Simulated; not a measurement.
**Notes on CdSe2O5**

```
CELL_PARAMETERS angstrom
3.97813 5.61172 0.00000
3.97813 -5.61172 0.00000
2.92848 0.00000 -5.20146
ATOMIC_POSITIONS crystal
Cd 0.58867 0.41133 0.75000
Cd 0.41133 0.58867 0.25000
Se 0.28494 0.00388 0.38141
Se 0.99612 0.71506 0.11859
Se 0.71506 0.99612 0.61859
Se 0.00388 0.28494 0.88141
O 0.47520 0.92040 0.27710
O 0.07960 0.52480 0.22290
O 0.52480 0.07960 0.72290
O 0.92040 0.47520 0.77710
O 0.40430 0.27490 0.18250
O 0.72510 0.59570 0.31750
O 0.59570 0.72510 0.81750
O 0.27490 0.40430 0.68250
O 0.08650 0.91350 0.25000
O 0.91350 0.08650 0.75000
```

Single point with PBE, no spin polarisation. Cutoff 420 eV, PAW datasets, 4×4×5 Γ-centred k mesh, fermi-dirac filling (width 0.1 eV).

(1) What is the character of the valence top and the conduction bottom?

(2) What is the formation energy?

(3) What is the band gap?

(4) What do density and ELF say about some of the short contacts?

(5) Where is the largest force?

(6) Is the cell too large or too small?

Origin: a database entry at a rescaled volume. Caveats: an odd or shifted mesh can miss the band edges, so this level's true gap may be smaller; forces this large suggest misplaced atoms in the database entry; atoms or cell far from equilibrium.

Answers

(1) Within 0.7 eV of the edges, the states project mainly on O p (77 %) below the gap and on Se p (53 %) and O p (20 %) above it.

(2) -0.83 eV an atom against the elements' usual phases (free molecules for gases, crystals otherwise, with no correction for O₂ or N₂), so it is bound against them; other compounds may still compete. Relaxing would lower it.

(3) The gap on the k mesh is 3.35 eV; the mesh may miss the band edges, so the true gap of this level can be smaller.

(4) Se–O at 1.63 Å: least valence density 1.66 e/Å³ and ELF 0.72 there, a shared, covalent-like contact. Cd–O at 2.24 Å: least valence density 0.42 e/Å³ and ELF 0.11 there. Both are smooth PAW fields, read partly inside the augmentation spheres.

(5) The largest is on Se3 (and as large on other atoms): 2.27 eV/Å, components (0.04, -0.42, -2.23). It makes 120° with the line to a nearest neighbour, O7 at 1.63 Å.

(6) The pressure is 12.2 GPa (compression positive), so with the atoms held at these fractions the cell would first expand; the forces are large, so a full relaxation may end otherwise. The principal stresses 9.1, 12.8, 14.7 GPa differ, so its shape would change too.

Timing: the run behind this (16 atoms in its input) took 35 s of wall time on one thread (processor not recorded). The program was a development build.
